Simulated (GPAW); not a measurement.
# TiRh (Pm-3m) in GPAW: convergence with k mesh

Aim: find how far k mesh must go before the results for TiRh settle, at OLYP. This setting moves, with any that are tied to it; all else stays.

Program: GPAW 26.7.0. These are calculated values, not measurements. Logs are shortened: lines on timing, memory, paths and dates and some standing lists are left out, and cuts for length are marked. The log counts tension as positive stress, the text compression.

## (1) The structure

The structure is cubic, space group Pm-3m (No. 221). Conventional cell: a = 3.115 Å, b = 3.115 Å, c = 3.115 Å, α = 90.00°, β = 90.00°, γ = 90.00°. Around Rh (site symmetry m-3m) lie 8 Ti at 2.70 Å. Ti (site symmetry m-3m) has 8 Rh at 2.70 Å as nearest neighbours.

The cell comes from a database or a generator and needn't be the stable form of this composition.

## (2) With k mesh 3 × 3 × 3

Contents of run.py:

```python
import json
import numpy as np
from ase.dft.bandgap import bandgap
from ase.io import read, write
from ase.units import GPa
from gpaw import GPAW, PW, setup_paths

setup_paths.insert(0, '.')

atoms = read('TiRh.cif')

calc = GPAW(mode=PW(450),
            xc='GGA_X_OPTX+GGA_C_LYP',
            kpts={'size': (3, 3, 3), 'gamma': True},
            occupations={'name': 'fermi-dirac', 'width': 0.05},
            nbands=26,
            convergence={'density': 1e-05, 'energy': 1e-05},
            eigensolver='davidson',
            maxiter=150,
            txt='gpaw.txt')
atoms.calc = calc
energy = atoms.get_potential_energy()
forces = atoms.get_forces()
stress = atoms.get_stress()
calc.write('gs.gpw')
write('result.traj', atoms)
print(f'Energy: {energy:.6f} eV')
print('Forces (eV/A):')
print(forces.round(4))
print('Stress (GPa):', (stress / GPa).round(3))
print('Fermi level:', round(calc.get_fermi_level(), 4), 'eV')
print(f'Gap: {bandgap(calc)[0]:.4f} eV, direct: {bandgap(calc, direct=True)[0]:.4f} eV')

size = (6, 6, 6)
dense = calc.fixed_density(kpts={'size': size, 'gamma': True}, update_fermi_level=True,
                           convergence={'bands': 'CBM+2.0', 'eigenstates': 1e-7}, txt='dense.txt')
ef = dense.get_fermi_level()
index = np.round(dense.get_bz_k_points() * size).astype(int) % size
recip = 2 * np.pi * atoms.cell.reciprocal()
sheets = []
for s, e_kn in enumerate(dense.eigenvalues()):
    for n in range(e_kn.shape[1] - 2):
        if e_kn[:, n].min() < ef < e_kn[:, n].max():
            e = np.empty(size)
            e[tuple(index.T)] = e_kn[dense.get_bz_to_ibz_map(), n] - ef
            de = np.array([(np.roll(e, -1, c) - np.roll(e, 1, c)) * size[c] / 2 for c in range(3)])
            v = np.linalg.norm(np.einsum('vc,cxyz->vxyz', np.linalg.inv(recip), de), axis=0)
            w = np.exp(-(e / 0.1)**2) / (0.1 * np.pi**0.5)
            sheets.append({'spin': s, 'band': n, 'filled': (e < 0).mean(), 'dos': w.mean(), 'bottom': e.min(), 'top': e.max(),
                           'velocity': (w * v).sum() / w.sum() * 1.519267e5, 'slice': e[:, :, 0].round(3).tolist()})
            print(f'spin {s} band {n}: filled share {sheets[-1]["filled"]:.3f}, from {e.min():.3f} to {e.max():.3f} eV,',
                  f'{w.mean():.3f} states/eV, mean velocity {sheets[-1]["velocity"]:.3e} m/s')
print('Fermi level on the dense mesh:', round(ef, 4), 'eV,', len(sheets), 'sheets')
json.dump({'ef': ef, 'sheets': sheets}, open('fermi.json', 'w'))
```

Contents of TiRh.cif:

```cif
data_TiRh
_cell_length_a 3.11520200
_cell_length_b 3.11520200
_cell_length_c 3.11520200
_cell_angle_alpha 90.00000000
_cell_angle_beta 90.00000000
_cell_angle_gamma 90.00000000
_space_group_name_H-M_alt 'Pm-3m'
_space_group_name_Hall '-P 4 2 3'
_space_group_IT_number 221
loop_
_space_group_symop_operation_xyz
'x,y,z'
'-x,-y,-z'
'-y,x,z'
'y,-x,-z'
'-x,-y,z'
'x,y,-z'
'y,-x,z'
'-y,x,-z'
'x,-y,-z'
'-x,y,z'
'-y,-x,-z'
'y,x,z'
'-x,y,-z'
'x,-y,z'
'y,x,-z'
'-y,-x,z'
'z,x,y'
'-z,-x,-y'
'z,-y,x'
'-z,y,-x'
'z,-x,-y'
'-z,x,y'
'z,y,-x'
'-z,-y,x'
'-z,x,-y'
'z,-x,y'
'-z,-y,-x'
'z,y,x'
'-z,-x,y'
'z,x,-y'
'-z,y,x'
'z,-y,-x'
'y,z,x'
'-y,-z,-x'
'x,z,-y'
'-x,-z,y'
'-y,z,-x'
'y,-z,x'
'-x,z,y'
'x,-z,-y'
'-y,-z,x'
'y,z,-x'
'-x,-z,-y'
'x,z,y'
'y,-z,-x'
'-y,z,x'
'x,-z,y'
'-x,z,-y'
loop_
_atom_site_label
_atom_site_type_symbol
_atom_site_symmetry_multiplicity
_atom_site_Wyckoff_symbol
_atom_site_fract_x
_atom_site_fract_y
_atom_site_fract_z
_atom_site_occupancy
Rh1 Rh 1 a 0.0000000000 0.0000000000 0.0000000000 1
Ti1 Ti 1 b 0.5000000000 0.5000000000 0.5000000000 1
```

Potentials or basis: PAW data sets generated in the run's folder for this functional, pw.

The run is started by

```bash
> gpaw-setup -f GGA_X_OPTX+GGA_C_LYP Rh Ti
> OMP_NUM_THREADS=1 python run.py
```

It took 6.7 s on 1 thread of Intel Xeon 6975P-C (Granite Rapids), shared host; peak memory 0.15 GiB.

What came out:

* Free energy: -13.9445 eV
* Pressure: -3.4 GPa
* Band gap on the k mesh: none (metal or under the smearing width)

## (3) With k mesh 4 × 4 × 4

run.py: that of step 2 with these lines changed.

```diff
@@ -13,3 +13,3 @@
             xc='GGA_X_OPTX+GGA_C_LYP',
-            kpts={'size': (3, 3, 3), 'gamma': True},
+            kpts={'size': (4, 4, 4), 'gamma': True},
             occupations={'name': 'fermi-dirac', 'width': 0.05},
```

TiRh.cif is that of step 2.

Potentials or basis: PAW data sets generated in the run's folder for this functional, pw.

The run is started by

```bash
> gpaw-setup -f GGA_X_OPTX+GGA_C_LYP Rh Ti
> OMP_NUM_THREADS=1 python run.py
```

Wall time 7.7 s (1 thread of Intel Xeon 6975P-C (Granite Rapids), shared host); peak memory 0.16 GiB.

It converged, with:

| Property | Result |
| --- | --- |
| Free energy | -13.6535 eV |
| Pressure | -0.4 GPa |
| Band gap on the k mesh | none (metal or under the smearing width) |

## (4) With k mesh 5 × 5 × 5

run.py: that of step 3 with these lines changed.

```diff
@@ -13,3 +13,3 @@
             xc='GGA_X_OPTX+GGA_C_LYP',
-            kpts={'size': (4, 4, 4), 'gamma': True},
+            kpts={'size': (5, 5, 5), 'gamma': True},
             occupations={'name': 'fermi-dirac', 'width': 0.05},
@@ -33,3 +33,3 @@
 
-size = (6, 6, 6)
+size = (8, 8, 8)
 dense = calc.fixed_density(kpts={'size': size, 'gamma': True}, update_fermi_level=True,
```

TiRh.cif is that of step 3.

The run is started by

```bash
> gpaw-setup -f GGA_X_OPTX+GGA_C_LYP Rh Ti
> OMP_NUM_THREADS=1 python run.py
```

It took 8.6 s on 1 thread of Intel Xeon 6975P-C (Granite Rapids), shared host; peak memory 0.17 GiB.

Results (log left out):

| Property | Result |
| --- | --- |
| Free energy | -13.7088 eV |
| Pressure | -2.4 GPa |
| Band gap on the k mesh | none (metal or under the smearing width) |

## (5) With k mesh 7 × 7 × 7

run.py: that of step 4 with these lines changed.

```diff
@@ -13,3 +13,3 @@
             xc='GGA_X_OPTX+GGA_C_LYP',
-            kpts={'size': (5, 5, 5), 'gamma': True},
+            kpts={'size': (7, 7, 7), 'gamma': True},
             occupations={'name': 'fermi-dirac', 'width': 0.05},
@@ -33,3 +33,3 @@
 
-size = (8, 8, 8)
+size = (12, 12, 12)
 dense = calc.fixed_density(kpts={'size': size, 'gamma': True}, update_fermi_level=True,
```

TiRh.cif is that of step 4.

The run is started by

```bash
> gpaw-setup -f GGA_X_OPTX+GGA_C_LYP Rh Ti
> OMP_NUM_THREADS=1 python run.py
```

Wall time 15 s (1 thread of Intel Xeon 6975P-C (Granite Rapids), shared host); peak memory 0.19 GiB.

It converged, with:

* Free energy: -13.6933 eV
* Pressure: -2.0 GPa
* Band gap on the k mesh: none (metal or under the smearing width)

## (6) With k mesh 8 × 8 × 8

run.py: that of step 5 with these lines changed.

```diff
@@ -13,3 +13,3 @@
             xc='GGA_X_OPTX+GGA_C_LYP',
-            kpts={'size': (7, 7, 7), 'gamma': True},
+            kpts={'size': (8, 8, 8), 'gamma': True},
             occupations={'name': 'fermi-dirac', 'width': 0.05},
```

TiRh.cif is that of step 5.

Potentials or basis: PAW data sets generated in the run's folder for this functional, pw.

The run is started by

```bash
> gpaw-setup -f GGA_X_OPTX+GGA_C_LYP Rh Ti
> OMP_NUM_THREADS=1 python run.py
```

It took 17 s on 1 thread of Intel Xeon 6975P-C (Granite Rapids), shared host; peak memory 0.2 GiB.

It converged, with:

```
Free energy            : -13.7102 eV
Pressure               : -1.7 GPa
Band gap on the k mesh : none (metal or under the smearing width)
```

## (7) With k mesh 9 × 9 × 9

run.py: that of step 6 with these lines changed.

```diff
@@ -13,3 +13,3 @@
             xc='GGA_X_OPTX+GGA_C_LYP',
-            kpts={'size': (8, 8, 8), 'gamma': True},
+            kpts={'size': (9, 9, 9), 'gamma': True},
             occupations={'name': 'fermi-dirac', 'width': 0.05},
@@ -33,3 +33,3 @@
 
-size = (12, 12, 12)
+size = (14, 14, 14)
 dense = calc.fixed_density(kpts={'size': size, 'gamma': True}, update_fermi_level=True,
```

TiRh.cif is that of step 6.

Potentials or basis: PAW data sets generated in the run's folder for this functional, pw.

The run is started by

```bash
> gpaw-setup -f GGA_X_OPTX+GGA_C_LYP Rh Ti
> OMP_NUM_THREADS=1 python run.py
```

gpaw.txt:

```text
__  _  _
 | _ |_)|_||  |
 |__||  | ||/\| - 26.7.0

Input parameters:
  mode=PW(ecut=450.00000000000006),
  convergence={'density': 1e-05, 'energy': 1e-05},
  eigensolver=Davidson(niter=2),
  kpts=MonkhorstPack(size=(9, 9, 9), gamma=True),
  maxiter=150,
  nbands=26,
  occupations=Occupations(name='fermi-dirac', width=0.05),
  xc=XC(name='GGA_X_OPTX+GGA_C_LYP')

Diagonalizing LCAO Hamiltonian
Converting LCAO to pw mode
   .-------.
  /|       |
 * |       |
 | |  Ti   |
 | .-------.
 |/       /
 Rh------*

Atoms  # Å, Bohr magnetons
|   | symbol |        x |        y |        z |    initial magnetic moments |
|---|--------|----------|----------|----------|-----------------------------|
| 0 |     Rh | 0.000000 | 0.000000 | 0.000000 | ( 0.0000,  0.0000,  0.0000) |
| 1 |     Ti | 1.557601 | 1.557601 | 1.557601 | ( 0.0000,  0.0000,  0.0000) |

Unit cell  # Å
| periodic |        x |        y |        z |  lengths |    angles |
|----------|----------|----------|----------|----------|-----------|
|      yes | 3.115202 | 0.000000 | 0.000000 | 3.115202 | 90.000000 |
|      yes | 0.000000 | 3.115202 | 0.000000 | 3.115202 | 90.000000 |
|      yes | 0.000000 | 0.000000 | 3.115202 | 3.115202 | 90.000000 |

Number of symmetries: 48
Symmetry operations  # r_c * U_cc + t_c -> r_c
|    | kind |            matrix            |
|----|------|------------------------------|
|  0 |  E   |  1, 0, 0,  0, 1, 0,  0, 0, 1 |
|  1 |  σ   |  1, 0, 0,  0, 1, 0,  0, 0,-1 |
|  2 |  σ   |  1, 0, 0,  0, 0, 1,  0, 1, 0 |
|  3 |  C4  |  1, 0, 0,  0, 0, 1,  0,-1, 0 |
|  4 |  C4  |  1, 0, 0,  0, 0,-1,  0, 1, 0 |
|  5 |  σ   |  1, 0, 0,  0, 0,-1,  0,-1, 0 |
|  6 |  σ   |  1, 0, 0,  0,-1, 0,  0, 0, 1 |
|  7 |  C2  |  1, 0, 0,  0,-1, 0,  0, 0,-1 |
|  8 |  σ   |  0, 1, 0,  1, 0, 0,  0, 0, 1 |
|  9 |  C2  |  0, 1, 0,  1, 0, 0,  0, 0,-1 |
| 10 |  C3  |  0, 1, 0,  0, 0, 1,  1, 0, 0 |
| 11 |  S6  |  0, 1, 0,  0, 0, 1, -1, 0, 0 |
| 12 |  S6  |  0, 1, 0,  0, 0,-1,  1, 0, 0 |
| 13 |  C3  |  0, 1, 0,  0, 0,-1, -1, 0, 0 |
| 14 |  C4  |  0, 1, 0, -1, 0, 0,  0, 0, 1 |
| 15 |  S4  |  0, 1, 0, -1, 0, 0,  0, 0,-1 |
[... 133 lines left out ...]
  Davidson
  Converge bands: occupied
  niter=2

density mixing:
  MSR1-Mixer
  Pratt-step length: 0.05
  Maximum mixing coefficient: 0.75
  Old densities: 10
  SVD Regularization: 0.005
  Good broyden scale: 1.0
  Trust region scale: 1.0
  Backstep threshold: 4.0
  History deletion threshold: 6.0
  Fourier metric: weight=20.0, sigma=0.015

occupation numbers:
  Fermi-Dirac:
    width: 0.0500  # eV

poisson solver:
  ecut: 3600.0000000000005  # eV

xc functional:
  name: GGA_X_OPTX+GGA_C_LYP with 2 nearest neighbor stencil

convergence criteria:
[... 6 lines left out ...]
|iter     | |      energy | eigst |  dens |
|---------|-|-------------|-------|-------|
|iter:   1| |  -14.793204 | +0.05 |       |
|iter:   2| |  -14.397791 | -2.07 | -1.07 |
|iter:   3| |  -13.840759 | -2.11 | -1.15 |
|iter:   4| |  -13.671840 | -2.10 | -1.42 |
|iter:   5| |  -13.674912 | -3.06 | -2.06 |
|iter:   6| |  -13.681972 | -2.70 | -2.20 |
|iter:   7| |  -13.682120 | -3.73 | -3.29 |
|iter:   8| |  -13.682245 | -4.25 | -3.52 |
|iter:   9| |  -13.682226c| -4.92 | -3.51 |
|iter:  10| |  -13.682221c| -5.91 | -4.05 |
|iter:  11| |  -13.682221c| -6.45 | -4.65 |
|iter:  12| |  -13.682219c| -7.20 | -4.89 |
|iter:  13| |  -13.682219c| -7.92c| -5.64c|

Converged in 13 steps
Energy contributions relative to reference atoms: (reference = -153420.352070)

Energy contributions:
  Kinetic:          -0.967935
  Coulomb:          -2.936527
  Zero:              0.083088
  External:          0.000000
  Xc:               -9.846222
  Entropy:          -0.029247
  Spinorbit:         0.000000
  ----------------------------
  Free energy:     -13.696843
  Extrapolated:    -13.682219

dipole moment: (-9.285825, -9.285825, -9.285825)  # |e|*Ang

Fermi level: 10.746
Eigenvalues  # (at kpt = [0.000, 0.000, 0.000])
| band index |      eig [eV] | occ [0-2] |
|------------|---------------|-----------|
|          0 |       -47.214 |     2.000 |
|        ... |               |           |
|          5 |       -23.261 |     2.000 |
|          6 |       -23.261 |     2.000 |
|          7 |         3.373 |     2.000 |
|          8 |         5.647 |     2.000 |
|          9 |         5.647 |     2.000 |
|         10 |         8.408 |     2.000 |
[... 8 lines left out ...]
|         19 |        19.405 |     0.000 |
|         20 |        19.405 |     0.000 |
|        ... |               |           |
|         25 |        29.575 |     0.000 |

No gap
No difference between direct/indirect transitions

Forces  # eV/Ang
|        x |        y |        z |
|----------|----------|----------|
| -0.00000 | -0.00000 | -0.00000 |  # Rh   0
| -0.00000 | -0.00000 | -0.00000 |  # Ti   1

Stress tensor  # eV/Ang^3
|        x |        y |        z |
|----------|----------|----------|
| 0.010171 | 0.000000 | 0.000000 |
| 0.000000 | 0.010171 | 0.000000 |
| 0.000000 | 0.000000 | 0.010171 |

# Writing to gs.gpw (mode='')
```

stdout:

```text
Energy: -13.682219 eV
Forces (eV/A):
[[-0. -0. -0.]
 [-0. -0. -0.]]
Stress (GPa): [1.63 1.63 1.63 0.   0.   0.  ]
Fermi level: 10.746 eV
Gap: 0.0000 eV, direct: 0.0000 eV
spin 0 band 13: filled share 0.394, from -1.102 to 0.725 eV, 0.926 states/eV, mean velocity 3.149e+05 m/s
spin 0 band 14: filled share 0.075, from -0.836 to 0.985 eV, 0.506 states/eV, mean velocity 2.303e+05 m/s
Fermi level on the dense mesh: 10.7432 eV, 2 sheets
```

dense.txt:

```text
Diagonalizing LCAO Hamiltonian
Converting LCAO to pw mode
convergence criteria:
- Maximum integral of absolute [eigenst]ate change: 1e-07 eV^2 / valence electron
maximum number of iterations: 150

SCF iterations
|iter     | |      energy | eigst |  dens |
|---------|-|-------------|-------|-------|
|iter:   1| |             | -0.33 |       |
|iter:   2| |             | -1.91 |       |
|iter:   3| |             | -2.79 |       |
|iter:   4| |             | -3.39 |       |
|iter:   5| |             | -3.96 |       |
|iter:   6| |             | -4.57 |       |
|iter:   7| |             | -5.21 |       |
|iter:   8| |             | -5.88 |       |
|iter:   9| |             | -6.56 |       |
|iter:  10| |             | -7.23c|       |
SCF steps: 10
  __  _  _
 | _ |_)|_||  |
 |__||  | ||/\| - 26.7.0

Input parameters:
  mode=PW(ecut=450.00000000000006),
  convergence={'bands': 'CBM+2.0', 'eigenstates': 1e-07},
  eigensolver=Davidson(niter=2),
  gpts=array([16, 16, 16]),
  kpts=MonkhorstPack(size=(14, 14, 14), gamma=True),
  maxiter=150,
  nbands=26,
  occupations=Occupations(name='fermi-dirac', width=0.05),
  xc=XC(name='GGA_X_OPTX+GGA_C_LYP')
```

Run time: 21 s. Hardware: 1 thread of Intel Xeon 6975P-C (Granite Rapids), shared host; peak memory 0.21 GiB.

Results:

```
Free energy            : -13.6968 eV
Pressure               : -1.6 GPa
Band gap on the k mesh : none (metal or under the smearing width)
```

## (8) Summary

| k mesh | energy less the tightest run, at zero smearing (meV/atom) | pressure (GPa) | SCF cycles | CPU time (s) | peak memory (GiB) |
| --- | --- | --- | --- | --- | --- |
| 3 × 3 × 3 | -116.03 | -3.35 | 13 | 6.7 | 0.15 |
| 4 × 4 × 4 | 23.38 | -0.39 | 14 | 7.7 | 0.16 |
| 5 × 5 × 5 | -5.32 | -2.42 | 13 | 8.6 | 0.17 |
| 7 × 7 × 7 | 3.20 | -1.96 | 13 | 15 | 0.19 |
| 8 × 8 × 8 | -9.26 | -1.67 | 13 | 17 | 0.2 |
| 9 × 9 × 9 | 0.00 | -1.63 | 13 | 20 | 0.21 |

Against the tightest run, the pressure stays within 0.1 GPa from 8 × 8 × 8 on. Not settled before the last step: the energy (to 1 meV/atom). Meshes of other sizes hit other points, so gaps and Fermi surfaces needn't settle smoothly. The tightest run that finished is the yardstick and may itself not be fully converged.

Caveats: the cutoff is short for stress and forces, so pressures can be off by a GPa or more.
